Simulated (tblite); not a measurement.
# How the settings of tblite move a run on KCl

Simulated with tblite 0.8.0. This is a test of settings. The cell began as a measured structure and was relaxed with r2SCAN in plane waves (unnamed code). All runs are without spin polarisation.

It is cubic, Pm-3m (No. 221); conventional cell a = 3.771 Å, 26.81 Å³ an atom. K has 8 Cl at 3.27 Å; Cl has 8 K at 3.27 Å.

The base run uses GFN2-xTB on a cluster of 54 atoms.

```python
import json
from ase import Atoms
from ase.build import make_supercell
from ase.units import Bohr, GPa, Hartree
from tblite.interface import Calculator

atoms = Atoms(['K', 'Cl'],
              cell=[[3.7708086, 0.0, 0.0], [0.0, 3.7708086, 0.0], [0.0, 0.0, 3.7708086]],
              scaled_positions=[[0.0, 0.0, 0.0], [0.5, 0.5, 0.5]],
              pbc=True)
cluster = make_supercell(atoms, [[3, 0, 0], [0, 3, 0], [0, 0, 3]])
calc = Calculator('GFN2-xTB', cluster.numbers, cluster.positions / Bohr, lattice=cluster.cell[:] / Bohr, periodic=cluster.pbc)
calc.set('temperature', 0.02 / Hartree)
calc.set('max-iter', 150)
res = calc.singlepoint()
levels = res.get('orbital-energies') * Hartree
nv = round(res.get('orbital-occupations').sum() / 2)
cells = len(cluster) // len(atoms)
out = {'energy_per_cell': res.get('energy') * Hartree / cells, 'homo': levels[nv - 1], 'lumo': levels[nv],
       'stress': (-res.get('virial') * Hartree / cluster.get_volume() / GPa).tolist(), 'charges': res.get('charges')[:len(atoms)].tolist(), 'electrons': 2 * nv / cells}
json.dump(out, open('results.json', 'w'))
for key, value in out.items():
    print(key, value)
```

Command: `python run.py`. It took 3.5 s on 1 thread of Arm Neoverse V2, on a shared host, peak memory 0.11 GiB.

It converged with a gap of 3.72 eV and a pressure of 2.22 GPa (positive in compression). xTB was fitted to molecules, so gaps, charges and pressures of solids can be far off.

Each further run moved one setting: method (Hamiltonian); mixer-damping (damping of the charge mixer); temperature (electronic temperature in eV); max-iter (limit on cycles); cluster (size of the cluster in conventional cells). Changes are from the base run, which isn't itself converged in every setting; energies of another Hamiltonian, functional, basis or charge aren't compared, and those at a high electronic temperature are mostly its entropy term.

```
                          setting   how it ended  gap change (eV)  energy change (meV/atom)  pressure change (GPa)  time (s)
               method = IPEA1-xTB      converged             3.84                         –                  -8.48       2.1
              mixer-damping = 0.7      converged             0.00                       0.0                   0.00       3.2
              temperature = 0.001      converged             0.00                       0.0                   0.00       4.7
   max-iter = 5 (poor on purpose)  not converged                –                         –                      –       3.1
cluster = 1x1x1 (poor on purpose)      converged            -3.49                    1541.5                   4.66       0.7
                  cluster = 4x4x4      converged            -1.90                    -160.6                  -1.61        12
```

mixer-damping = 0.7 changes nothing that matters here. temperature = 0.001 changes nothing that matters here. With max-iter = 5 the cycle ended unconverged.

The end of the log, shortened, for max-iter = 5:

```
------------------------------------------------------------
  cycle        total energy    energy error   density error
------------------------------------------------------------
      1     -129.6548312340  -1.2981770E+02   3.2278728E-01
      2     -130.6813025960  -1.0264714E+00   1.6474543E-01
      3     -130.1202587498   5.6104385E-01   1.7156617E-01
      4     -128.1926419365   1.9276168E+00   2.5675104E-01
      5     -126.9806981413   1.2119438E+00   3.0748068E-01
------------------------------------------------------------
 total:                                   2.552 sec
tblite.exceptions.TBLiteRuntimeError: SCF not converged in 5 cycles
```
